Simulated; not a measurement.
**CsSnI3: the effect of functional**

CsSnI3:

```
Cs I Sn
1.0
     6.20570    0.00000    0.00000
     0.00000    6.20570    0.00000
     0.00000    0.00000    6.20570
Cs I Sn
1 3 1
Direct
  0.00000 0.00000 0.00000
  0.50000 0.50000 0.00000
  0.50000 0.00000 0.50000
  0.00000 0.50000 0.50000
  0.50000 0.50000 0.50000
```

Alike in all runs:

* Program: an electronic-structure code
* Task: band structure
* Potentials or basis: all-electron LAPW, scalar-relativistic
* Cutoff: 174 eV
* Basis error allowed: 0.002 eV/atom
* k mesh: 5 × 5 × 5
* Occupations: fermi-dirac, width 0.05 eV
* Spin: no spin polarisation

Question: One run gave: pressure -1.6 GPa. Which functional did it use?
A. r2SCAN
B. PBEsol
C. PBE
D. LDA

Answer: D.

```tsv
functional	pressure (GPa)
PBEsol	-0.7
LDA	-1.6
r2SCAN	0.0
PBE	0.5
```

Caveats: the cell was measured hot, at 500 K.

Not every run made on this cell is shown here.

Timing: 4 timed runs behind this (inputs of 5 atoms) needed 7.8 to 10 s of wall time each, on 4 threads of Intel Xeon 6975P-C (Granite Rapids). The hosts were shared, so the times are rough. The program was a development build.
